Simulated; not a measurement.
# Structure relaxation of CaPt₂

Theory: DFT PBE, scalar-relativistic, plane waves, PAW. Cutoff 420 eV, Γ-centred k mesh, Gaussian smearing, no spin polarisation in the final step.

A relaxed cell is given with its space group left out.

```
CELL_PARAMETERS angstrom
0.00000 3.85583 3.85583
3.85583 0.00000 3.85583
3.85583 3.85583 0.00000
ATOMIC_POSITIONS crystal
Ca 0.50000 0.50000 0.50000
Ca 0.75000 0.75000 0.75000
Pt 0.62500 0.12500 0.12500
Pt 0.12500 0.12500 0.12500
Pt 0.12500 0.12500 0.62500
Pt 0.12500 0.62500 0.12500
```

The zero of energy is the elements' standard structures at the same level; no fitted shifts are applied.

(1) What space group does it have?

(2) What is its formation energy per atom?

(3) Is it a metal?

Answers

(1) Fd-3m (No. 227). Conventional cell: a = 7.712 Å. Around Ca lie 12 Pt at 3.20 Å and 4 Ca at 3.34 Å; Pt is coordinated by 6 Pt at 2.73 Å and 6 Ca at 3.20 Å.

(2) -0.93 eV/atom.

(3) Yes, bands cross the Fermi level on the 8×8×8 mesh.

The final run used a 8×8×8 mesh on its 6-atom cell and 0.10 eV smearing. For metals, differences of a few meV/atom aren't resolved. Spin–orbit coupling is left out.

Cost: 2 runs of about 0.96 core-minutes in all, on Arm Neoverse V1 (shared hosts).